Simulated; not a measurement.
AlFe₃ (Fm-3m); volume scaled by 1.25.

```
Al Fe
1.0
     0.00000    3.11008    3.11008
     3.11008    0.00000    3.11008
     3.11008    3.11008    0.00000
Al Fe
1 3
Direct
  0.00000 0.00000 0.00000
  0.50000 0.50000 0.50000
  0.25000 0.25000 0.25000
  0.75000 0.75000 0.75000
```

The reference geometry is a structure from the Materials Project; nothing is relaxed.

Functional, mesh and filling: PBE, 9×9×9 k mesh, Fermi–Dirac smearing of 0.05 eV. PAW means the program on its default frozen-core files. Site moments are integrated in spheres about the atoms. Start moments (μB): Fe2 3, Fe3 3, Fe4 3.

Iteration by iteration:

| iteration | Harris–Foulkes energy less the last (meV) | density residual (eV) | M (μB) | ∫|m| (μB) |
| --- | --- | --- | --- | --- |
| 1 | 6.480 | 6.2e-01 | 7.8153 | 8.2629 |
| 2 | -0.947 | 3.6e-01 | 7.7540 | 8.2845 |
| 3 | -75.150 | 1.3e+00 | 7.7652 | 8.3908 |
| 4 | -29.480 | 3.5e-01 | 7.5819 | 8.2576 |
| 5 | -5.120 | 1.2e-02 | 7.4890 | 8.3505 |
| 6 | -0.435 | 2.9e-03 | 7.5112 | 8.3646 |
| 7 | -0.053 | 1.1e-03 | 7.5259 | 8.3770 |
| 8 | 0.002 | 8.7e-06 | 7.5255 | 8.3761 |
| 9 | 0.000 | 2.2e-06 | 7.5267 | 8.3766 |
| 10 | 0.000 | 1.7e-06 | 7.5272 | 8.3769 |
| 11 | 0.000 | 4.9e-07 | 7.5273 | 8.3770 |
| 12 | 0.000 | 5.1e-09 | 7.5272 | 8.3769 |

Site moments (μB): Al1 -0.12, Fe2 2.67, Fe3 2.62, Fe4 2.62. Cell moment 7.53 μB.

The runs typed with the search for lower states off end where their start leads. The magnetic state is the one that this cell and start allow. It needn't be the compound's measured order, which may need a larger cell or be absent.

Cost: the run behind this (4 atoms in its input) took 3.8 s on 2 threads of Intel Xeon Platinum 8488C (Sapphire Rapids), with a peak memory of 0.47 GiB. The command was `dft run input.yaml --threads 2 --pin off --max-ram 6144MiB --backend cpu --events-out ev --progress --plain --runs-dir out`. The host was shared, and the program was a development build.
